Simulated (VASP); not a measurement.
CuPt, 2 atoms in the cell. The structure is trigonal, space group R-3m (No. 166). The conventional cell has a = 2.725 Å, b = 2.725 Å, c = 12.733 Å, α = 90.00°, β = 90.00°, γ = 120.00°. Around Cu (site symmetry -3m) lie 6 Pt at 2.64 Å and 6 Cu at 2.72 Å. Pt (site symmetry -3m) is surrounded by 6 Cu at 2.64 Å and 6 Pt at 2.72 Å. The cell comes from a database or a generator and needn't be the stable form of this composition.

```yaml
Program: VASP 6.6.1
Task: single point
Functional: PBE
Potentials_or_basis: VASP PAW PBE potentials, release 64 (Cu, Pt)
Cutoff: 520 eV
k_mesh: 17 × 17 × 17
Occupations: fermi-dirac, width 0.08 eV
Spin: no spin polarisation
Dipole_correction: no
Further_INCAR_settings: ALGO = Fast; EDIFF = 1e-06; NBANDS = 18
```

Potentials or basis: VASP PAW PBE potentials, release 64 (Cu, Pt).

Run with:

```console
$ cat potpaw_PBE.64/Cu/POTCAR potpaw_PBE.64/Pt/POTCAR > POTCAR
$ mpirun -np 1 vasp_std > vasp.out
```

Hardware: 1 thread of Intel(R) Xeon(R) Platinum 8488C (Sapphire Rapids) (shared host).

Problem. How long does it take, and how much memory?

Solution. Wall time 8.1 min on 1 thread of Intel(R) Xeon(R) Platinum 8488C (Sapphire Rapids), with other jobs on the host, peak memory 0.43 GiB. Counts: scf iterations 16, k points 489.
